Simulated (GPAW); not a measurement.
Write an ASE script for GPAW 26.7.0 that does the following.

```yaml
Task: relaxation of cell and atoms
Functional: PBEsol
Potentials_or_basis: PAW data sets generated in the run's folder for this functional
Cutoff: 600 eV
Basis: pw
k_mesh: 10 × 10 × 10
Occupations: fermi-dirac, width 0.05 eV
Spin: collinear spin, ferromagnetic start
Starting_moments: "[3.0] μB"
Target_pressure: 30 GPa
Maxiter: 150
Optimizer: BFGS
Fmax: 0.02 eV/Å
Max_steps: 60
Target_pressure: 30 GPa
Convergence: density=1e-05 forces=0.0001
```

The structure of Fe lies in POSCAR:

```
Fe
1.0
   -1.4430000000      1.4430000000      1.4430000000
    1.4430000000     -1.4430000000      1.4430000000
    1.4430000000      1.4430000000     -1.4430000000
Fe
1
Direct
    0.0000000000      0.0000000000      0.0000000000
```

One way to write it, as run:

run.py

```python
from ase.filters import FrechetCellFilter
from ase.io import read, write
from ase.optimize import BFGS
from ase.units import GPa
from gpaw import GPAW, PW, setup_paths

setup_paths.insert(0, '.')

atoms = read('POSCAR')
atoms.set_initial_magnetic_moments([3.0])

calc = GPAW(mode=PW(600),
            xc='PBEsol',
            kpts={'size': (10, 10, 10), 'gamma': True},
            occupations={'name': 'fermi-dirac', 'width': 0.05},
            nbands=12,
            convergence={'density': 1e-05, 'forces': 0.0001},
            maxiter=150,
            txt='gpaw.txt')
atoms.calc = calc
opt = BFGS(FrechetCellFilter(atoms, scalar_pressure=30 * GPa), trajectory='relax.traj', logfile='-')
done = opt.run(fmax=0.02, steps=60)
calc.write('gs.gpw')
write('result.traj', atoms)
print('Converged:', done)
print('Cell:', atoms.cell.cellpar().round(4))
print('Volume:', round(atoms.get_volume(), 4))
print(atoms.get_scaled_positions().round(5))
```

Potentials or basis: PAW data sets generated in the run's folder for this functional, pw.

Command:

```sh
$ gpaw-setup -f PBEsol Fe
$ OMP_NUM_THREADS=1 python run.py
```

Results of the run:

```json
{
  "Relaxed volume": "9.88 Å³/atom",
  "Relaxed cell": "a = 2.341 Å, b = 2.341 Å, c = 2.341 Å, α = 109.47°, β = 109.47°, γ = 109.47°",
  "Space group after relaxing (to 0.05 Å)": "Im-3m (No. 229)",
  "Energy change on relaxing (the enthalpy is what falls)": "+33.5 meV/atom",
  "Ionic steps": "4",
  "Pressure after relaxing": "29.8 GPa",
  "Band gap on the k mesh": "none (metal or under the smearing width)",
  "Net moment": "1.93 μB per cell",
  "Site moments": "Fe +1.94 μB"
}
```

Caveat: each step starts from the last one's moments, so a moment once lost doesn't come back; the real-space grid changes only in steps as the cell moves; the volume moved by over 15 % at a fixed basis, so the end points are rough.

It took 49 s on 1 thread of Arm Neoverse V1, with other jobs on the host, peak memory 0.16 GiB.
